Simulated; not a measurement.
Runs of the program on Al2O3. Symmetry: P-6m2, No. 187, hexagonal system. Conventional cell: a = 2.884 Å, b = 2.884 Å, c = 9.337 Å, α = 90.00°, β = 90.00°, γ = 120.00°. Al (site symmetry 3m) has 3 O at 1.80 Å as nearest neighbours. Around O (site symmetry 3m) lie 3 Al at 1.80 Å. O (site symmetry -6m2) has 6 Al at 2.18 Å as nearest neighbours. Measurements of this composition are mostly on another form, of space group No. 167.

```tsv
task	level	cell	smearing	gap on the mesh (eV)	pressure (GPa)	relaxed volume (Å³/atom)
relaxation of cell and atoms	BLYP+D4	relaxed	fermi-dirac 0.05 eV	4.70	0.0	10.07
relaxation of cell and atoms	PBE+D4	relaxed	fermi-dirac 0.05 eV	4.57	0.0	10.36
single point	PBE	as given	gaussian 0.015 eV	4.79	0.1	-
relaxation of cell and atoms	PBEsol+D3(BJ)	relaxed	fermi-dirac 0.05 eV	(a)	0.0	(b)
```

Alike in all rows: potentials or basis built-in PAW; no spin polarisation; k mesh 11 × 11 × 3; cutoff (eV) 420.

Q: Estimate the missing entries.

A: (a) 4.62; (b) 10.11.

Caveats: odd divisions of the mesh miss points on the zone boundary, where band edges often lie, so the gap on the mesh can be too wide; the volume moved by over 15 % (some runs); the plane-wave basis is chosen anew once the cell has moved, so the energies of steps on either side of that aren't comparable (some runs); the PAW data sets come from PBE, with cores solved anew for the run's functional, which leaves a small shift of forces and pressure (some runs).

A k mesh can miss the band edges.

Wall-clock times with 5 atoms in the input: PBE single point, 2.2 s; PBEsol+D3(BJ) cell relaxation, 48 s; PBE+D4 cell relaxation, 54 s; BLYP+D4 cell relaxation, 62 s. They ran on one thread of Intel Xeon at 2.3 GHz. Launch command: `dft run input.yaml --threads 1 --pin off --max-ram 3584MiB --backend cpu --events-out ev --progress --plain --runs-dir out`. Each time covers all that its run computed. The hosts were shared, and the program was a development build.
